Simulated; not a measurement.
Method: DFT PBE, scalar-relativistic, plane waves, PAW. All cells share a 420 eV cutoff and Γ-centred k meshes spaced at most 0.3 Å⁻¹ (0.19 for metals, 2π included).

All energies are static (0 K, no zero-point motion). The comparison covers the computed candidates alone. The k mesh leaves about 4 meV/atom of noise in metals. Spin–orbit coupling is left out. No run is spin-polarised.

6 distinct structures were compared, and only named types are asked about.

Task: Which is lower for KPb2, the hexagonal Laves (C14) or the cubic Laves (C15) structure, and by how much?

Result: The hexagonal Laves (C14) structure, by 16 meV/atom. It takes 36.7 Å³/atom against 36.6.

Task: Which is lower for KPb2, the cubic Laves (C15) or the MoSi2 (C11b) structure, and by how much?

Result: The cubic Laves (C15) structure, by 56 meV/atom. It takes 36.6 Å³/atom against 36.4.

Task: Which is lower for KPb2, the MoSi2 (C11b) or the hexagonal Laves (C14) structure, and by how much?

Result: The hexagonal Laves (C14) structure, by 72 meV/atom. It takes 36.7 Å³/atom against 36.4.

Timing: 8 of the runs behind this (PBE cell relaxation; inputs of 3 to 12 atoms) took 36 s to 9.2 min of wall time each (median 94 s), on one thread of Arm Neoverse V1 or Intel Xeon Platinum 8488C (Sapphire Rapids), where recorded. Some hosts were shared, so the times are rough. The program was a development build.
